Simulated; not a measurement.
Cell and atoms are relaxed with the symmetry kept. Start:

```cif
data_structure
_symmetry_space_group_name_H-M 'P 1'
_symmetry_Int_Tables_number 1
_cell_length_a 5.3001
_cell_length_b 5.9838
_cell_length_c 2.8821
_cell_angle_alpha 90.000
_cell_angle_beta 90.000
_cell_angle_gamma 90.000
_cell_volume 91.41
loop_
_atom_site_label
_atom_site_type_symbol
_atom_site_fract_x
_atom_site_fract_y
_atom_site_fract_z
_atom_site_occupancy
Fe1 Fe 0.00000 0.00000 0.00000 1
Fe2 Fe 0.50000 0.50000 0.50000 1
As1 As 0.17600 0.36250 0.00000 1
As2 As 0.82400 0.63750 0.00000 1
As3 As 0.67600 0.13750 0.50000 1
As4 As 0.32400 0.86250 0.50000 1
```

Method: DFT PBE, scalar-relativistic, plane waves, PAW.

Settings: cutoff 420 eV, Γ-centred mesh 8×6×12 on the computed 6-atom cell, Gaussian smearing of 0.02 eV; no spin polarisation.

Question: What does it relax to?

Answer: The volume goes up by 0.05 Å³/atom to 15.28 Å³/atom, and the energy falls by 1.7 meV/atom. Final structure:
```
Fe As
1.0
     5.30378    0.00000    0.00000
     0.00000    5.98835    0.00000
     0.00000    0.00000    2.88655
Fe As
2 4
Cartesian
  0.0000 0.0000 0.0000
  2.6519 2.9942 1.4433
  0.9495 2.1620 0.0000
  4.3543 3.8264 0.0000
  3.6013 0.8322 1.4433
  1.7024 5.1561 1.4433
```

Course of the relaxation (steps run on the plane waves of an earlier cell, and the basis is chosen afresh near the end, so energy and pressure can step there; trial steps that raised the energy were taken back; energies are free energies):

```
step E − E_final (meV/atom) largest force component (eV/Å) P (GPa) V (Å³/atom)
   1                     1.7                           0.247     0.35        15.23
   2                     0.1                           0.030    -0.23        15.31
   3                     0.0                           0.006     0.02        15.28
   4                     0.0                           0.001     0.00        15.28
   5                     0.0                           0.001     0.00        15.28
```

Cost: 1 run of about 7.2 core-minutes, on Intel Xeon Processor @ 2.50GHz (Skylake/Cascade Lake) (shared hosts).